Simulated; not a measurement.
Runs of the program on MoN2. The structure is monoclinic, space group C2/m (No. 12). Conventional cell: a = 10.729 Å, b = 3.738 Å, c = 4.185 Å, α = 90.00°, β = 112.27°, γ = 90.00°. Around Mo (site symmetry m) lie 4 N at 1.84 to 2.01 Å. Around N (site symmetry m) lie 2 Mo at 1.84 to 2.01 Å. N (site symmetry m) is surrounded by 3 Mo at 1.97 to 2.16 Å. The cell comes from a database or a generator and needn't be the stable form of this composition.

```tsv
level	U	hubbard projectors	double counting	gap on the mesh (eV)	pressure (GPa)	largest force (eV/Å)
PBEsol+U	Mo d U = 8 eV	ortho-atomic (the default)	fll (the default)	none	-7.2	0.61
PBEsol+U	Mo d U = 4 eV	ortho-atomic (the default)	fll (the default)	none	-9.1	0.59
PBEsol	-	-	-	none	-9.6	0.55
PBEsol+U	Mo d U = 2 eV	ortho-atomic (the default)	fll (the default)	none	-9.4	0.57
PBEsol+U	Mo d U = 3 eV	ortho-atomic (the default)	fll (the default)	none	-9.3	(b)
PBEsol+U	Mo d U = 5 eV	ortho-atomic (the default)	fll (the default)	none	(a)	0.60
PBEsol+U	Mo d U = 6 eV	ortho-atomic (the default)	fll (the default)	none	-8.6	0.61
PBEsol+U	Mo d U = 1 eV	ortho-atomic (the default)	fll (the default)	none	-9.6	0.56
```

Alike in all rows: task projected density of states; potentials or basis built-in PAW; no spin polarisation; cell as given; k mesh 8 × 8 × 7; cutoff (eV) 420; smearing fermi-dirac 0.05 eV.

Fill in the values left out.

(a) -8.9; (b) 0.58.

Caveats: the PAW data sets come from PBE, with cores solved anew for the run's functional, which leaves a small shift of forces and pressure; U without spin polarisation on a metal has little footing (some runs).

A k mesh can miss the band edges, and the runs leave out spin-orbit coupling on Mo.

A gap of «none» marks a metal or a gap under the smearing width.

Cost: 8 timed runs behind this (inputs of 6 atoms) needed 38 to 46 s of wall time each (median 45 s), on 2 threads of Arm Neoverse V1. Launch command: `dft run input.yaml --threads 2 --pin off --max-ram 5632MiB --backend cpu --events-out ev --progress --plain --runs-dir out`. The hosts were shared with other jobs. The program was a development build.
